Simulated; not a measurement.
input.yaml

```yaml
crystal:
  lattice:
    - [4.1714, 0.0, 0.0]
    - [0.0, 4.1714, 0.0]
    - [0.0, 0.0, 10.355]
  atoms:
    - { symbol: Rb, position: [0.0, 0.0, 0.5] }
    - { symbol: Zn, position: [0.0, 0.5, 0.15912] }
    - { symbol: Zn, position: [0.5, 0.0, 0.15912] }
    - { symbol: Zn, position: [0.0, 0.5, 0.84088] }
    - { symbol: Zn, position: [0.5, 0.0, 0.84088] }
    - { symbol: As, position: [0.5, 0.5, 0.29233] }
    - { symbol: As, position: [0.5, 0.5, 0.70767] }
    - { symbol: As, position: [0.0, 0.0, 0.0] }
basis:
  ecutwfc: 420
kpoints:
  mp_grid: { grid: [4, 4, 2] }
hamiltonian:
  xc: pbe
scf:
  occupations: { method: gaussian, width: 0.1 }
output:
  forces: true
  stress: true
  eigenvalues: true
```

Run as
```bash
dft run input.yaml --threads 2 --pin off --max-ram 5120MiB --backend cpu --events-out ev --progress --plain --runs-dir out
```

Theory: DFT PBE, scalar-relativistic, plane waves, PAW.

From the run's log, abridged (iterations and final results):

```
SCF iter   1: F=—  HF=-31113.984959 eV  |F-HF|=—  |Δ(HF+E_count)|=         —  Δρ=1.49e-3  dr2=6.58e-3  ethr=1.77e-3  ⟨swp⟩=7.1  Hψ=3136  notcnv=0  defer=4
SCF iter   2: F=—  HF=-31113.984498 eV  |F-HF|=—  |Δ(HF+E_count)|=   4.61e-4  Δρ=9.43e-4  dr2=4.76e-3  ethr=6.45e-6  ⟨swp⟩=2.0  Hψ=1478  notcnv=0  defer=6
SCF iter   3: F=—  HF=-31113.983436 eV  |F-HF|=—  |Δ(HF+E_count)|=   1.06e-3  Δρ=4.74e-4  dr2=2.65e-4  ethr=4.67e-6  ⟨swp⟩=2.0  Hψ=1294  notcnv=0  defer=1
automatic band count: iteration 3 solves 61 bands in place of 62: the levels show a gap, and the empty bands left out lie too high to hold charge; the band table lists the bands solved (type scf.n_extra_bands for more)
SCF iter   4: F=—  HF=-31113.983344 eV  |F-HF|=—  |Δ(HF+E_count)|=   9.16e-5  Δρ=1.65e-4  dr2=2.97e-5  ethr=2.59e-7  ⟨swp⟩=2.0  Hψ=1053  notcnv=0  defer=1
SCF iter   5: F=—  HF=-31113.983377 eV  |F-HF|=—  |Δ(HF+E_count)|=   3.31e-5  Δρ=3.14e-5  dr2=2.76e-6  ethr=2.91e-8  ⟨swp⟩=2.0  Hψ=1030  notcnv=0  defer=1
SCF iter   6: F=—  HF=-31113.983378 eV  |F-HF|=—  |Δ(HF+E_count)|=   8.63e-7  Δρ=9.78e-6  dr2=1.57e-7  ethr=2.71e-9  ⟨swp⟩=2.0  Hψ=1062  notcnv=0  defer=1
SCF iter   7: F=-31113.983378 eV  HF=-31113.983378 eV  |F-HF|=1.44e-8  |Δ(HF+E_count)|=   1.51e-7  Δρ=3.28e-6  dr2=1.22e-8  ethr=9.80e-11  ⟨swp⟩=8.4  Hψ=3301  notcnv=0
SCF 1 converged in 7 iterations: F = -31113.983378 eV  dr2 = 1.22e-8
SCF converged after 7 iterations
Free energy (F): -31113.983378 eV
Harris-Foulkes:  -31113.983378 eV  (|F-HF|=1.44e-8)
Internal energy: -31113.973383 eV  (E = F + TS)
E sigma→0 (E₀):  -31113.978381 eV
Entropy (-TS):   -0.009995 eV (-1.249 meV/atom)
Fermi energy:    8.295766 eV
--- Per-component energies (eV) ---
  E_band       = -741.144435
  E_kinetic    = 1027.806753
  E_local      = -16120.800123  (includes V_loc(G=0)·N_el)
  E_nonlocal   = 614.473646
  E_hartree    = 7623.254569
  E_xc         = -918.117217
  E_vxc        = -584.011194  (∫ρ·V_xc dr)
  E_paw        = -15432.994270  (= ΣΔE_a)
  E_vpaw       = -925.118939  (= ΣTr[D̂ρ^β])
  E_aug_tail   = -0.001426  (compensation charges beyond the density's cutoff)
  E_ewald      = -7907.595315
  E_smearing   = -0.009995  (= −TS)
--- Forces (eV/Å), atoms counted from 1 ---
  atom   1  Rb     0.00000000     0.00000000     0.00000000
  atom   2  Zn     0.00000000     0.00000000    -0.11644424
  atom   3  Zn     0.00000000     0.00000000    -0.11644424
  atom   4  Zn     0.00000000     0.00000000     0.11644424
  atom   5  Zn     0.00000000     0.00000000     0.11644424
  atom   6  As     0.00000000     0.00000000     0.10287919
  atom   7  As     0.00000000     0.00000000    -0.10287919
  atom   8  As     0.00000000     0.00000000     0.00000000
--- Stress (GPa, compression-positive) ---
        1.868565       0.000000       0.000000
        0.000000       1.868565       0.000000
        0.000000       0.000000       0.748518
  P = ⅓ Tr σ = 1.4952 GPa (14.952 kbar)
--- Band table (eV; the first three rows and the last of 12) ---
  k-point 0: bands = ["-27.0569", "-27.0569", "-27.0535", "-27.0433", "-27.0356", "-26.6618", "-26.6618", "-26.6553", "-26.6553", "-26.6553", "-26.6553", "-26.6535", "-26.6535", "-26.6465", "-26.6463", "-19.2354", "-4.0048", "-3.7434", "-3.2275", "-3.2275", "-2.7145", "-2.6058", "0.4159", "0.6743", "0.6928", "0.6969", "0.6969", "0.7580", "0.8642", "0.8642", "0.9141", "0.9943", "1.0803", "1.0803", "1.0947", "1.1641", "1.1641", "1.2508", "1.2723", "1.2979", "1.4722", "1.4739", "3.4466", "5.0417", "5.6195", "5.6195", "6.7325", "6.7325", "8.1795", "8.2376", "8.2846", "8.2846", "9.0829", "9.6047", "9.6149", "11.0063", "11.0503", "12.3683", "12.3683", "13.1739", "13.5225"]
  k-point 1: bands = ["-27.0569", "-27.0569", "-27.0535", "-27.0433", "-27.0356", "-26.6618", "-26.6618", "-26.6553", "-26.6553", "-26.6553", "-26.6553", "-26.6535", "-26.6535", "-26.6465", "-26.6463", "-19.2354", "-4.1049", "-3.4260", "-3.2275", "-3.2275", "-3.1723", "-2.3592", "0.4144", "0.6743", "0.6928", "0.6953", "0.6953", "0.7734", "0.8566", "0.8662", "0.8662", "1.0660", "1.0803", "1.0803", "1.0950", "1.1641", "1.1641", "1.2507", "1.2723", "1.2978", "1.4722", "1.4739", "3.2124", "5.6020", "5.6020", "5.6693", "6.7752", "6.7752", "7.0778", "8.2519", "8.2519", "8.2607", "9.4501", "9.8675", "10.4066", "10.4218", "11.7174", "12.0225", "12.3764", "12.3777", "12.3777"]
  k-point 2: bands = ["-27.0570", "-27.0569", "-27.0534", "-27.0429", "-27.0357", "-26.6615", "-26.6615", "-26.6555", "-26.6554", "-26.6553", "-26.6553", "-26.6536", "-26.6536", "-26.6464", "-26.6462", "-19.2268", "-3.7475", "-3.5617", "-3.4037", "-3.2102", "-2.6773", "-2.4877", "0.5781", "0.7017", "0.7267", "0.7639", "0.8068", "0.8285", "0.8725", "0.9117", "0.9153", "1.0084", "1.0194", "1.0609", "1.1271", "1.1628", "1.1995", "1.2033", "1.2484", "1.3070", "1.3238", "1.3503", "3.1769", "3.5065", "4.8944", "5.3411", "6.1262", "6.7458", "7.1214", "7.6712", "8.0788", "9.1810", "10.0139", "10.2137", "11.6301", "12.0531", "12.1612", "12.3772", "12.7814", "12.7834", "13.5383"]
  k-point 11: bands = ["-27.0571", "-27.0571", "-27.0530", "-27.0420", "-27.0359", "-26.6606", "-26.6606", "-26.6556", "-26.6556", "-26.6556", "-26.6556", "-26.6538", "-26.6538", "-26.6461", "-26.6459", "-19.2019", "-3.4988", "-3.4988", "-3.2992", "-2.7331", "-2.2935", "-2.2377", "0.6023", "0.6023", "0.7177", "0.7177", "0.8002", "0.9392", "0.9392", "1.0108", "1.0108", "1.0332", "1.0332", "1.1594", "1.1800", "1.2067", "1.2120", "1.2330", "1.2599", "1.2599", "1.3260", "1.3796", "3.0475", "3.0475", "4.0910", "4.0910", "4.4764", "5.4166", "5.4166", "5.7293", "6.0015", "9.2366", "9.6602", "9.6602", "11.2956", "11.5241", "12.3993", "12.5687", "12.5687", "14.9126", "14.9126"]
```

Self-consistency was reached.

Time: 4.3 s on 2 threads of Arm Neoverse V1 (shared host), peak memory 0.52 GiB.

The k mesh is coarse.